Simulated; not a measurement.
**CuO: the effect of Hubbard term**

Crystal: CuO.

```
Cu O
1.0
     2.34185   -1.71130    0.00000
    -1.49182   -1.71130   -5.05787
     2.34185    5.13390    0.00000
Cu O
4 4
Direct
  0.32133 0.95658 0.29054
  0.67867 0.04342 0.70946
  0.32256 0.52186 0.68365
  0.67744 0.47814 0.31635
  0.41767 0.70732 0.00990
  0.41393 0.79268 0.65850
  0.22494 0.34817 0.07342
  0.94346 0.15183 0.25818
```

The cell isn't the ideal one: a zone-boundary wave of random shape, sigma 0.4 Å.

Alike in all runs:

| Item | Value |
| --- | --- |
| Program | unnamed code |
| Task | band structure |
| Functional | LDA |
| Potentials or basis | built-in PAW |
| Cutoff | 420 eV (not typed: the program's choice for these potentials) |
| k mesh | 9 × 5 × 5 |
| Occupations | fermi-dirac, width 0.05 eV |
| Spin | no spin polarisation |
| Path | [["X", "G", "Y"], ["L", "G", "Z"], ["N", "G", "M"], ["R", "G"]] |
| Points for each segment of the path | 10 |
| Hubbard projectors | ortho-atomic (the default) |
| Double counting | fll (the default) |

```csv
Hubbard term,pressure (GPa),largest force (eV/Å)
none,39.5,14.90
Cu d U = 1 eV,40.0,15.06
Cu d U = 2 eV,40.6,15.23
Cu d U = 3 eV,41.1,15.40
Cu d U = 4 eV,41.8,15.58
Cu d U = 5 eV,42.5,15.76
Cu d U = 6 eV,43.2,15.94
Cu d U = 8 eV,?,?
```

What does the run with Hubbard term Cu d U = 8 eV give?

Pressure 44.9 GPa; largest force 16.31 eV/Å.

Worked out: A parabola through the other rows of the pressure, of slope 0.844 GPa per eV there, extrapolates to 44.8 GPa, against the run's 44.9. A straight line through the other rows of the largest force, of slope 0.174 eV/Å per eV, extrapolates to 16.28 eV/Å, against the run's 16.31.

Caveats: the pressure on the cell as given is tens of GPa; the run has no spin polarisation; the PAW data sets come from PBE, with cores solved anew for the run's functional, which leaves a small shift of forces and pressure; forces of over 1 eV/Å show positions far from the minimum, so gaps and moduli don't describe the material at rest; U without spin polarisation on a metal has little footing (some runs).

Wall-clock times with 8 atoms in the input: LDA band structure, 39 s; LDA+U band structure (7 runs), 48 to 57 s each. They ran on 4 threads of Arm Neoverse V2. Launch command: `dft run input.yaml --threads 4 --pin off --max-ram 11264MiB --backend cpu --events-out ev --progress --plain --runs-dir out`. The times give a sense of scale, and aren't a controlled comparison. The hosts were shared, and the program was a development build.
